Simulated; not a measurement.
A plane-wave DFT run (scalar-relativistic PAW potentials unless the input names others): input and command.

```yaml
crystal:
  lattice:
    - [4.0373134187, 0.0, 0.0]
    - [0.0, 4.0373134187, 0.0]
    - [0.0, 0.0, 4.0373134187]
  atoms:
    - { symbol: Xx, position: [0.0, 0.0, 0.0] }
    - { symbol: Zn, position: [0.5, 0.5, 0.5] }
basis:
  ecutwfc: 500
kpoints:
  mp_grid: { grid: [10, 10, 10] }
hamiltonian:
  xc: r2scan
scf:
  occupations: { method: gaussian, width: 0.1 }
  max_iter: 75
output:
  forces: true
  eigenvalues: true
  stress: true
```

```bash
dft run input.yaml --threads 1 --pin off --max-ram 2560MiB --backend cpu --events-out ev --progress --plain --runs-dir out
```

Task: What is wrong with this input?

Result: The program refuses it, because of an unknown element (crystal.atoms[0].symbol: "Ba" → "Xx"). With the sound run's settings it is accepted.

Abridged log:
```
Error: YAML parse error: error: line 7 column 17: `Xx` is not an element symbol (H … Og, case-exact)
 --> <input>:7:17
  |
5 |     - [0.0, 0.0, 4.0373134187]
6 |   atoms:
7 |     - { symbol: Xx, position: [0.0, 0.0, 0.0] }
  |                 ^ `Xx` is not an element symbol (H … Og, case-exact)
8 |     - { symbol: Zn, position: [0.5, 0.5, 0.5] }
9 | basis:
  |
```